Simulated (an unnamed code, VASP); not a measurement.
**CuO (Tenorite): VASP beside the unnamed code**

Contents of INCAR:

```
PREC = Accurate ; ENCUT = 520
EDIFF = 1E-7 ; ISMEAR = -1
SIGMA = 0.05 ; LREAL = False
LASPH = True ; NELM = 80
ALGO = Normal ; ISIF = 2
LWAVE = False ; LCHARG = False
GGA = PE ; NBANDS = 25
```

File KPOINTS:

```
regular mesh
0
Gamma
  10 10 5
```

Contents of POSCAR:

```
CuO
1.0
    2.3446500000     -1.7134000000      0.0000000000
    2.3446500000      1.7134000000      0.0000000000
   -0.8605543552      0.0000000000      5.0594363927
Cu O
2 2
Direct
    0.5057020000     -0.0099960000      0.4952360000
    0.0115430000      0.5010150000     -0.0027230000
    0.4001180000      0.5775250000      0.7609880000
    0.5763470000      0.4140770000      0.2581400000
```

input.yaml

```yaml
crystal:
  lattice:
    - [2.34465, -1.7134, 0.0]
    - [2.34465, 1.7134, 0.0]
    - [-0.8605543552, 0.0, 5.0594363927]
  atoms:
    - { symbol: Cu, position: [0.505702, -0.009996, 0.495236] }
    - { symbol: Cu, position: [0.011543, 0.501015, -0.002723] }
    - { symbol: O, position: [0.400118, 0.577525, 0.760988] }
    - { symbol: O, position: [0.576347, 0.414077, 0.25814] }
hamiltonian:
  xc: pbe
  pseudopotentials: { kind: paw }
kpoints:
  mp_grid: { grid: [10, 10, 5] }
scf:
  occupations: { method: fermi_dirac, width: 0.05 }
output:
  forces: true
  stress: true
  eigenvalues: true
```

Change from the starting cell: atoms moved at random, drawn with an rms of 0.05 Å.

Alike in both runs: task single point; functional PBE; k mesh 10 × 10 × 5; occupations fermi-dirac, width 0.05 eV; no spin polarisation.

|  | VASP | unnamed code |
| --- | --- | --- |
| version | VASP 6.6.1 | unnamed code |
| potentials or method | VASP PAW PBE potentials, release 64 (Cu, O) | unnamed-code PAW |
| plane-wave cutoff (eV) | 520 | 420 |
| valence electrons in the cell | 34 | 50 |

VASP gave:

| Quantity | Value |
| --- | --- |
| gap on the k mesh at the Fermi level (eV) | none |
| pressure (GPa) | 7.2 |
| largest component of the traceless stress (GPa) | 2.90 |
| rms of the force components (eV/Å) | 0.738 |

Estimate the unnamed code's values.

gap on the k mesh at the Fermi level (eV): none; pressure (GPa): 6.5; largest component of the traceless stress (GPa): 2.76; rms of the force components (eV/Å): 0.714.

Atom by atom the forces differ by 0.032 eV/Å (rms over components). A gap of «none» marks a metal or a gap that the smearing closes. With one functional, cell and mesh, what is left measures potentials, basis and numerics. The two sets of potentials don't hold the same shells in valence.

Caveats: the run has no spin polarisation; semilocal functionals often make such compounds metallic where correlation or magnetic order opens a gap, which also shifts bond lengths; the pressure holds a Pulay correction of +0.7 GPa for the finite cutoff (unnamed code).

Run times:

- unnamed code: 15 s of wall time on 1 thread of an Intel Xeon at 2.3 GHz, started by `dft run input.yaml --threads 1 --pin off --max-ram 3584MiB --backend cpu --events-out ev --progress --plain --runs-dir out`.

Each run was timed once on a host shared with other jobs, which can slow it. A time includes anything else that the run computed. The unnamed code was a development build.
